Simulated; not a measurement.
CaMg2Bi2: experiment and calculation

**The experiment to reproduce.**

From “Thermoelectric transport properties of CaMg2Bi2, EuMg2Bi2, and YbMg2Bi2”, 2012, arxiv:1201.2561, for a powder of CaMg2Bi2 at 300 K: lattice constant a 4.7326 ± 0.0001 Å; lattice constant c 7.678 ± 0.0002 Å.

The runs below are set against these values where they give the same quantity.

These are results of an electronic-structure code, DFT PBE, scalar-relativistic, plane waves, PAW, not measurements.

Settings: cutoff 420 eV, Γ-centred mesh 9×9×6 on the computed 5-atom cell, Gaussian smearing of 0.02 eV; no spin polarisation.

Relaxed structure, symmetry kept:

```
Ca Mg Bi
1.0
     4.79003    0.00000    0.00000
    -2.39502    4.14829    0.00000
     0.00000    0.00000    7.73112
Ca Mg Bi
1 2 2
Direct
  0.00000 0.00000 0.00000
  0.33333 0.66667 0.62801
  0.66667 0.33333 0.37199
  0.33333 0.66667 0.23952
  0.66667 0.33333 0.76048
```

| Property | Result |
| --- | --- |
| Space group | P-3m1 (No. 164) |
| Volume per atom | 207.3 bohr³ |
| Formation energy from the elements' standard states (uncorrected) | -0.557 eV/atom |
| Kohn–Sham band gap | 0.44 eV, direct at Γ |
| Löwdin character of the top 1 eV of the valence band | Bi 6p 91 %, unprojected 8 % |
| Electron masses at the edge by Cartesian direction of the standard setting (m_e; degenerate bands sorted by energy; no spin-orbit coupling) | x: 0.040; y: 0.040; z: 0.035 |
| Hole masses at the edge by Cartesian direction of the standard setting (m_e; degenerate bands sorted by energy; no spin-orbit coupling) | x: 1.2; y: 1.2; z: 0.032 |
| Bulk modulus | 35 GPa |
| Its pressure derivative | 4.2 |
| Bader charges (e) | Ca (1 in the cell) 1.36, Mg (2 in the cell) 1.42, Bi (2 in the cell) -2.10 |

Spin-orbit coupling is left out, which matters for the bands of heavy elements.

Against the measured lattice constant a of CaMg2Bi2, 4.7326 Å (300 K; powder; the paper above), the calculated 4.790 Å is off by +1.2 %. Against the measured lattice constant c of CaMg2Bi2, 7.678 Å (300 K; powder; the paper above), the calculated 7.731 Å is off by +0.7 %. The calculation is for 0 K without zero-point motion.

Cost: 11 runs of about 13 core-minutes in all, on Arm Neoverse V2 (shared hosts).